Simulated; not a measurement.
# Stiffness of ZrB from strained cells

```xyz
2
Lattice="0.0000 2.3250 2.3250 2.3250 0.0000 2.3250 2.3250 2.3250 0.0000" Properties=species:S:1:pos:R:3 pbc="T T T"
Zr    0.0000    0.0000    0.0000
B     2.3250    2.3250    2.3250
```

Atom numbers follow the list: Zr1, B2.

The cell comes from COD entry 9008776, which wasn't checked; take it as a given geometry.

Spin polarisation is left out, and whether a magnetic state lies lower isn't shown here.

Theory: DFT, PBE, all-electron LAPW, scalar-relativistic.

Sampling and basis: a Γ-centred 14×14×14 k mesh, Fermi–Dirac smearing of 0.05 eV, basis error target 0.25 meV/atom, no spin polarisation.

The unstrained cell is at 34.8 GPa. Large strains and very small stresses are left out. Each strain is applied once, with fractional coordinates held (clamped ions), and σ below is the change of stress, positive in tension. One finite strain gives stress–strain coefficients at this pressure with an error of the order of the strain times third-order constants, a few per cent for each per cent of strain. In a metal the k mesh adds noise of tens of per cent to soft shears.

Q: Estimate the stiffness probed by this change, and the stress that it gives: xy engineering shear strain of -1.5 %.

A: σxy = -0.86 GPa and γxy = 2εxy = -0.0150, so C44 (clamped ions) = σxy/γxy = 57 GPa.

Q: Estimate the stiffness probed by this change, and the stress that it gives: z strained by -1.5 % at fixed volume.

A: σzz − σxx = -11.29 GPa and εzz − εxx = -0.0226, so C11 − C12 = (σzz − σxx)/(εzz − εxx) = 500 GPa.

Timing: 3 timed runs behind this (inputs of 2 atoms) took 20 to 71 s of wall time each, on one thread (processor not recorded). The program was a development build.
